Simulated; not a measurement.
# Ag2F under pressure: fit and missing row

Ag2F, P-3m1, a = 2.996 Å, c = 5.722 Å. The structure is a COD entry; whether it is the stable form wasn't checked. The program: r2SCAN, PAW, 500 eV, Γ-centred 18×18×8 mesh on 3 atoms, Gaussian smearing 0.10 eV; no spin polarisation. Cell and atoms are relaxed at each pressure, and no other structure is tried, so the rows at high pressure may lie past a change of phase.

| V (Å³/atom) | P (GPa) |
| --- | --- |
| 11.082 | 60.00 |
| 12.233 | 30.00 |
| ? | 15.00 |
| 13.791 | 8.00 |
| 14.381 | 2.97 |
| 14.826 | 0.00 |
| 15.388 | -2.99 |

Question: Take V0 = 14.826 Å³/atom, fit the third-order Birch–Murnaghan form to the other rows, and predict the missing volume.

Answer: With the Eulerian strain f = ½[(V0/V)^(2/3) − 1] and y = P/[3f(1 + 2f)^(5/2)], the form is the line y = B0 + 1.5 B0 (B0′ − 4) f. Rows (f, y): 0.10707, 115.0; 0.06837, 106.2; 0.02471, 95.7; 0.01026, 91.7; -0.01225, 86.6. Means f = 0.03963, y = 99.040; Σ(Δf)² = 0.009151, ΣΔfΔy = 2.193; the slope is their ratio. y = 89.54 + 239.6 f GPa, so B0 = 89.5 GPa and B0′ = 4 + 2 × (239.6)/(3 × 89.54) = 5.78. P = 15.00 GPa is met at f = 0.04125 (y = 99.42), so V = V0 (1 + 2f)^(−3/2) = 13.164 Å³/atom. The run gave 13.167 Å³/atom, so the fit is 0.003 Å³/atom too low, within twice the rms miss on the fitted rows (0.002 Å³/atom).

The cell has an odd number of electrons and ran without spin polarisation, so a magnetic or disproportionated state may lie lower.

Timing: 7 of the runs behind this (inputs of 3 atoms) needed 38 s to 2.2 min of wall time each (median 45 s), on one thread (processor not recorded). Among them: r2SCAN cell relaxation, 2.2 min. The program was a development build.
